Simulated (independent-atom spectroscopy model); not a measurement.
Ba₂ZrO₄: photoelectron survey

Material: Ba₂ZrO₄, density 5.945 g/cm³ (from a cell in the Crystallography Open Database). Peak areas are calculated for a homogeneous solid (computed cross sections, dipole angular factors, TPP-2M paths, tabulated binding energies of the elements, no chemical shifts). The TPP-2M gap parameter is set to 0, which shortens the paths if the solid is an insulator. Listed are full shells bound by more than 14 eV, with kinetic energy above 150 eV and area above 1 % of the strongest (a doublet is listed only if both partners pass the cuts on binding and kinetic energy, and then whole if its stronger partner passes 1 %); Auger lines and the 2s levels of N, O and F are left out, and shallow levels are bands in real solids.

Conditions: photon energy 1253.6 eV, 90° between source and analyser.

Peaks as binding energy (eV) (assignment, relative intensity): 14.8 (Ba 5p3/2, 3.2), 17.0 (Ba 5p1/2, 1.6), 27.1 (Zr 4p3/2, 2.8), 28.5 (Zr 4p1/2, 1.4), 30.3 (Ba 5s, 1.7), 50.6 (Zr 4s, 1.5), 89.9 (Ba 4d5/2, 27.1), 92.6 (Ba 4d3/2, 18.7), 178.6 (Ba 4p3/2, 19.1), 178.8 (Zr 3d5/2, 16.5), 181.1 (Zr 3d3/2, 11.4), 192.0 (Ba 4p1/2, 9.1), 253.5 (Ba 4s, 7.8), 329.8 (Zr 3p3/2, 16.6), 343.5 (Zr 3p1/2, 8.3), 430.3 (Zr 3s, 6.4), 532.0 (O 1s, 37.9), 780.5 (Ba 3d5/2, 100.0), 795.7 (Ba 3d3/2, 66.6).

Question: How do the shares of the listed intensity compare with the atomic fractions?

Answer: Ba: 71.3 % of the intensity, 28.6 % of the atoms; Zr: 18.1 % of the intensity, 14.3 % of the atoms; O: 10.6 % of the intensity, 57.1 % of the atoms. Subshell cross sections and mean free paths differ from peak to peak.
